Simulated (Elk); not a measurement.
## AgBr (Fm-3m): loss function against momentum transfer

```
CELL_PARAMETERS angstrom
0.00000 2.87015 2.87015
2.87015 0.00000 2.87015
2.87015 2.87015 0.00000
ATOMIC_POSITIONS crystal
Ag 0.00000 0.00000 0.00000
Br 0.50000 0.50000 0.50000
```

The conventional cell has a = 5.740 Å, b = 5.740 Å, c = 5.740 Å, α = 90.00°, β = 90.00°, γ = 90.00°. Ag (atom 1) is surrounded by 6 Br at 2.87 Å. Around Br (atom 2) lie 6 Ag at 2.87 Å.

Level of theory, where no other is named: LDA, all-electron APW+lo in Elk 11.2.3 with local patches, scalar-relativistic. k mesh 8×8×8, line width of 0.109 eV, RKmax 7.5. Cell and positions are as listed in the database, not relaxed.

Random-phase approximation with local fields up to 2.5 bohr⁻¹ and an energy cutoff (emaxrf) of 41 eV, q along [100], window to 30 eV, curves smoothed by a further Gaussian of 0.3 eV.

**Question.** Where does the highest loss peak inside the window lie at each momentum transfer?

**Answer.** 

```csv
q (Å⁻¹),peak (eV),height
0.274,21.44,1.01
0.547,21.50,0.93
0.821,21.91,0.86
```

The highest peak can change from one feature to another as q grows.

**Question.** Tabulate −Im 1/ε(q, E).

**Answer.** 

| E (eV) | q = 0.27 | q = 0.55 | q = 0.82 |
| --- | --- | --- | --- |
| 0.8 | 0.001 | 0.001 | 0.001 |
| 1.4 | 0.003 | 0.003 | 0.002 |
| 2.0 | 0.013 | 0.014 | 0.005 |
| 2.6 | 0.027 | 0.034 | 0.020 |
| 3.2 | 0.047 | 0.079 | 0.059 |
| 3.8 | 0.078 | 0.132 | 0.111 |
| 4.4 | 0.126 | 0.158 | 0.134 |
| 5.0 | 0.152 | 0.148 | 0.130 |
| 5.6 | 0.179 | 0.124 | 0.127 |
| 6.2 | 0.224 | 0.126 | 0.120 |
| 6.8 | 0.214 | 0.144 | 0.097 |
| 7.4 | 0.187 | 0.147 | 0.103 |
| 8.0 | 0.194 | 0.179 | 0.141 |
| 8.6 | 0.269 | 0.190 | 0.158 |
| 9.2 | 0.302 | 0.204 | 0.178 |
| 9.8 | 0.339 | 0.257 | 0.195 |
| 10.4 | 0.352 | 0.292 | 0.240 |
| 11.0 | 0.414 | 0.350 | 0.231 |
| 11.6 | 0.470 | 0.372 | 0.263 |
| 12.2 | 0.506 | 0.488 | 0.408 |
| 12.8 | 0.689 | 0.620 | 0.561 |
| 13.4 | 0.955 | 0.856 | 0.736 |
| 14.0 | 0.931 | 0.842 | 0.708 |
| 14.6 | 0.929 | 0.759 | 0.600 |
| 15.2 | 0.903 | 0.729 | 0.534 |
| 15.8 | 0.882 | 0.741 | 0.463 |
| 16.4 | 0.869 | 0.733 | 0.516 |
| 17.0 | 0.791 | 0.665 | 0.546 |
| 17.6 | 0.810 | 0.704 | 0.566 |
| 18.2 | 0.791 | 0.723 | 0.663 |
| 18.8 | 0.689 | 0.694 | 0.656 |
| 19.4 | 0.733 | 0.771 | 0.664 |
| 20.0 | 0.822 | 0.788 | 0.646 |
| 20.6 | 0.871 | 0.838 | 0.718 |
| 21.2 | 0.987 | 0.916 | 0.802 |
| 21.8 | 0.961 | 0.924 | 0.860 |
| 22.4 | 0.777 | 0.786 | 0.795 |
| 23.0 | 0.770 | 0.788 | 0.810 |
| 23.6 | 0.808 | 0.822 | 0.778 |
| 24.2 | 0.782 | 0.766 | 0.727 |
| 24.8 | 0.758 | 0.727 | 0.664 |
| 25.4 | 0.648 | 0.619 | 0.592 |
| 26.0 | 0.633 | 0.634 | 0.573 |
| 26.6 | 0.653 | 0.591 | 0.603 |
| 27.2 | 0.709 | 0.637 | 0.665 |
| 27.8 | 0.665 | 0.641 | 0.581 |
| 28.4 | 0.584 | 0.602 | 0.537 |
| 29.0 | 0.618 | 0.613 | 0.558 |
| 29.6 | 0.694 | 0.641 | 0.571 |

Caveats: semilocal gaps are low, and what follows the gap (onsets, screening, light masses) shifts with it; filled d bands lie too high at this level, so their transitions start too early; the listed cell is idealised, measured hot or off later refinements; this read-out of Elk was held against a second program or published values on a few crystals only; spectra summed at the mesh points alone; local fields cut at few waves; the k mesh is coarse, so small wiggles aren't features, and a higher peak can lie above the window.

Cost: 3 timed runs behind this (inputs of 2 atoms) needed 5.5 to 5.6 min of wall time each, on one thread of Arm Neoverse V2. Launch command: `OMP_NUM_THREADS=1 elk`. The hosts were shared with other jobs.
